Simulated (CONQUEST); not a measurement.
Input of a CONQUEST 1.3 run:

Contents of Conquest_input:

```
IO.Title CoH
IO.Coordinates coords.dat
IO.FractionalAtomicCoords T
IO.Iprint 2
IO.Iprint_init 1
General.NumberOfSpecies 3
General.PseudopotentialType hamann
General.FunctionalType -150130
General.DifferentFunctional T
AtomMove.TypeOfRun static
AtomMove.FullStress T
Grid.GridCutoff 120
DM.SolutionMethod diagon
Diag.MPMesh T
Diag.GammaCentred T
Diag.MPMeshX 7
Diag.MPMeshY 7
Diag.MPMeshZ 5
Diag.kT 0.00183747
minE.SCTolerance 1e-6
Diag.SmearingType 1
Diag.MPOrder 2
SC.MaxIters 100
IO.AtomChargeOutput T
Spin.SpinPolarised T
Spin.FixSpin F
SC.LinearMixingFactor 0.3
SC.MaxPulay 8
IO.DumpChargeDensity T
IO.DumpTotPot T
%block ChemicalSpeciesLabel
1 58.930 Co_1
2 58.930 Co_2
3 1.010 H
%endblock
%block Co_1
Atom.SpinNeUp 7.4200
Atom.SpinNeDn 9.5800
%endblock
%block Co_2
Atom.SpinNeUp 7.6900
Atom.SpinNeDn 9.3100
%endblock
%block H
Atom.SpinNeUp 0.5000
Atom.SpinNeDn 0.5000
%endblock
```

File coords.dat:

```
    4.9252715183     0.0000000000     0.0000000000
    0.0000000000     4.9252715183     0.0000000000
    0.0000000000     0.0000000000     6.9653857801
4
  0.0000000000   0.0000000000   0.0000000000 1 T T T
  0.5000000000   0.5000000000   0.5000000000 2 T T T
  0.0000000000   0.0000000000   0.5000000000 3 T T T
  0.5000000000   0.5000000000   0.0000000000 3 T T T
```

Potentials or basis: PseudoDojo NC PBEsol, SZ, grid cutoff 120 Ha.

Run with:

```sh
$ Conquest
```

(1) What does it give for the pressure?

(2) Predict the net moment.

(3) Estimate the band gap on the k mesh.

Answers

(1) 29.8 GPa.

(2) -2.32 μB per cell.

(3) none (metal or under the smearing width).

Caveat: the potentials were made for another functional, which shifts forces and pressure; the atomic basis is small; the pressure on the cell as given is tens of GPa; moments can come out somewhat high in this basis; the basis of atomic orbitals isn't converged, which shifts pressures, moduli and gaps.

Run time: the SOGGA single point behind this took 2.1 min of wall time on one thread of AMD EPYC 7571. The host was shared with other jobs.
